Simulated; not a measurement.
**Notes on V2CdO6**

```xyz
9
Lattice="0.0000 3.6038 0.0000 4.7265 -1.8019 0.0000 2.6410 0.0000 -6.5367" Properties=species:S:1:pos:R:3 pbc="T T T"
O     4.3776    0.0000   -3.6756
O     2.9898    1.8019   -2.8611
Cd    0.0000    0.0000    0.0000
V     2.7287    0.0000   -2.3552
V     4.6388    1.8019   -4.1815
O     3.4630    0.0000   -0.8269
O     3.9045    1.8019   -5.7098
O     1.0539    0.0000   -1.9767
O     6.3136    1.8019   -4.5600
```

The numbers come from plane-wave PAW DFT: PBE, no spin polarisation, 420 eV, 6×6×3 Γ-centred k points, fermi-dirac occupations (width 0.1 eV). Nothing was relaxed.

**Band edges.** Within 0.7 eV of the edges, the states project mainly on O p (93 %) below the gap and on V d (72 %) and O p (21 %) above it.
**Contacts.** V–O at 1.70 Å: least valence density 1.44 e/Å³ and ELF 0.37 there. Cd–O at 2.24 Å: least valence density 0.42 e/Å³ and ELF 0.13 there. These are pseudo-fields; inside the PAW spheres they differ from the all-electron ones.
**Stress.** The pressure is -3.2 GPa (compression positive), so with the atoms held at these fractions the cell would first shrink; the forces are large, so a full relaxation may end otherwise. The principal stresses -4.7, -2.5, -2.2 GPa differ, so its shape would change too.
**Electronic structure.** The gap is 2.09 eV, indirect (the least direct gap found is 2.14 eV). A semilocal functional usually gives too small a gap.
**Formation energy.** -2.08 eV an atom against the elements' usual phases (free molecules for gases, crystals otherwise, with no correction for O₂ or N₂), so it is bound against them; other compounds may still compete. Relaxing would lower it.
**Forces.** The largest is on O8 (and as large on other atoms): 1.00 eV/Å, components (0.97, 0.00, -0.24). It makes 1° with the line to a nearest neighbour, V4 at 1.72 Å, pointing towards it.

Origin: a database entry at a rescaled volume. Caveats: no spin polarisation, so a magnetic state may lie lower.

Run time: the run behind this (9 atoms in its input) took 14 s of wall time on one thread of Intel Xeon Platinum 8488C (Sapphire Rapids), with a peak memory of 0.66 GiB. Launch command: `dft run input.yaml --threads 1 --pin off --max-ram 2560MiB --backend cpu --events-out ev --progress --plain --runs-dir out`. The host was shared, and the program was a development build.
